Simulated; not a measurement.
Tetragonal deformation path in CsCl

Theory: DFT r2SCAN, scalar-relativistic, plane waves, PAW. Cutoff 500 eV, Γ-centred 6×6×6 k-points, Gaussian smearing of 0.05 eV. No spin polarisation. Energies are free energies at this smearing, counted from the undisturbed cell; pressure is positive in compression.

The starting cell (relaxed at this level; this rock-salt form isn't the usual structure):

```xyz
2
Lattice="0.0000 3.5069 3.5069 3.5069 0.0000 3.5069 3.5069 3.5069 0.0000" Properties=species:S:1:pos:R:3 pbc="T T T"
Cs    0.0000    0.0000    0.0000
Cl    3.5069    3.5069    3.5069
```

At fixed volume and fractional coordinates, lengths along (0.000, 0.000, 1.000) are scaled against those across it; ρ is that ratio over its starting value.

```csv
ρ,ΔE (meV/atom)
0.650,1109.9
0.707,596.9
0.780,247.7
0.850,88.9
0.920,20.2
0.960,4.5
1.000,0.0
1.050,5.7
1.100,20.8
1.200,71.5
1.300,144.3
1.414,252.6
1.500,352.7
```

**Question.** Predict the pressure (GPa) at each point.

**Answer.**
```csv
ρ,pressure (GPa)
0.650,13.0
0.707,7.7
0.780,3.5
0.850,1.3
0.920,0.3
0.960,0.0
1.000,0.0
1.050,0.1
1.100,0.3
1.200,1.3
1.300,2.6
1.414,4.5
1.500,6.1
```

Timing: 13 of the runs behind this (r2SCAN single point; inputs of 2 atoms) took 4 to 7.7 s of wall time each (median 6.9 s), on one thread (processor not recorded). The program was a development build.
